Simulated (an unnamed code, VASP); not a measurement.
**One calculation of HgTe, two programs**

File INCAR:

```
SYSTEM = HgTe
ALGO = Normal ; EDIFF = 1E-6
ENCUT = 520 ; GGA = PE
ISIF = 2 ; ISMEAR = 0
LASPH = .True. ; LCHARG = .True.
LELF = .True. ; LREAL = .False.
LVHAR = .True. ; LWAVE = .False.
NBANDS = 16 ; NELM = 60
PREC = Accurate ; SIGMA = 0.1
```

Contents of KPOINTS:

```
k-points
0
Gamma
  16 16 16
  0 0 0
```

The input POSCAR:

```
HgTe
1.0
   -3.1781780986      3.1781780986      1.6168118821
    3.1781780986     -3.1781780986      1.6168118821
    3.2286132843      3.2286132843     -1.6168118821
Hg Te
1 1
Direct
    0.2500000000      0.7500000000      0.5000000000
    0.0000000000      0.0000000000      0.0000000000
```

Input for the unnamed code:

```yaml
crystal:
  lattice:
    - [-3.1781780986, 3.1781780986, 1.6168118821]
    - [3.1781780986, -3.1781780986, 1.6168118821]
    - [3.2286132843, 3.2286132843, -1.6168118821]
  atoms:
    - { symbol: Hg, position: [0.25, 0.75, 0.5] }
    - { symbol: Te, position: [0.0, 0.0, 0.0] }
basis:
  ecutwfc: 420
kpoints:
  mp_grid: { grid: [16, 16, 16] }
hamiltonian:
  xc: pbe
scf:
  occupations: { method: gaussian, width: 0.1 }
output:
  forces: true
  stress: true
  eigenvalues: true
```

Alike in both runs: task single point; functional PBE; k mesh 16 × 16 × 16; occupations gaussian, width 0.1 eV; no spin polarisation.

|  | VASP | unnamed code |
| --- | --- | --- |
| version | VASP 6.6.1 | unnamed code |
| potentials or method | VASP PAW PBE potentials, release 64 (Hg, Te) | scalar-relativistic, plane waves, PAW |
| plane-wave cutoff (eV) | 520 | 420 |
| valence electrons in the cell | 18 | 36 |

VASP gave:

- gap on the k mesh at the Fermi level (eV): none
- pressure (GPa): -3.9
- largest component of the traceless stress (GPa): 0.27

Q: Estimate the unnamed code's values.

A: gap on the k mesh at the Fermi level (eV): none; pressure (GPa): -3.9; largest component of the traceless stress (GPa): 0.29.

A gap of «none» marks a metal or a gap that the smearing closes. The functional is the same, so the differences come from potentials, cutoffs and numerics. The two sets of potentials don't hold the same shells in valence.

Spin-orbit coupling is left out, which matters for the levels of Hg, Te.

Cost of the runs:

- unnamed code: 129 s of wall time on 1 thread (processor not recorded), started by `dft run input.yaml --threads 1 --pin off --max-ram 1331MiB --backend cpu --events-out ev --progress --plain --runs-dir out`.

Each time is that of a single run on a host shared with other jobs, which can slow it. A run may also have computed things that aren't shown. The unnamed code was a development build. These times show the scale of the cost.
